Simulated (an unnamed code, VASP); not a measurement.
**Al3Ni5 in VASP and in the unnamed code**

```xyz
8
Lattice="3.2778 -3.7005 0.0000 3.2778 3.7005 0.0000 0.0000 0.0000 3.7253" Properties=species:S:1:pos:R:3 pbc="T T T"
Al    3.2778    0.0000    0.0000
Al    3.2778   -2.0629    1.8626
Al    3.2778    2.0629    1.8626
Ni    0.0000    0.0000    0.0000
Ni    1.6389    1.8502    0.0000
Ni    1.6389   -1.8502    0.0000
Ni    1.8087    0.0000    1.8626
Ni    4.7470    0.0000    1.8626
```

The cell comes from a database or a generator and needn't be the stable form of this composition.

Alike in both runs: task single point; functional PBE; k mesh 4 × 4 × 6; occupations gaussian, width 0.1 eV; no spin polarisation.

|  | VASP | unnamed code |
| --- | --- | --- |
| version | VASP 6.6.1 | unnamed code |
| potentials or method | VASP PAW PBE potentials, release 64 (Al, Ni) | scalar-relativistic, plane waves, PAW |
| plane-wave cutoff (eV) | 520 | 420 |
| valence electrons in the cell | 59 | 99 |

```tsv
	VASP	unnamed code	unnamed code less VASP
gap on the k mesh at the Fermi level (eV)	none	none	-
pressure (GPa)	6.9	6.9	-0.02
largest component of the traceless stress (GPa)	0.48	0.65	+0.168
rms of the force components (eV/Å)	0.007	0.008	+0.0017
```

Atom by atom the forces differ by 0.003 eV/Å (rms over components). A gap of «none» marks a metal or a gap that the smearing closes. The two sets of potentials don't hold the same shells in valence.

Spin polarisation is off, so any magnetic state and its effect on volume and gap are missing.
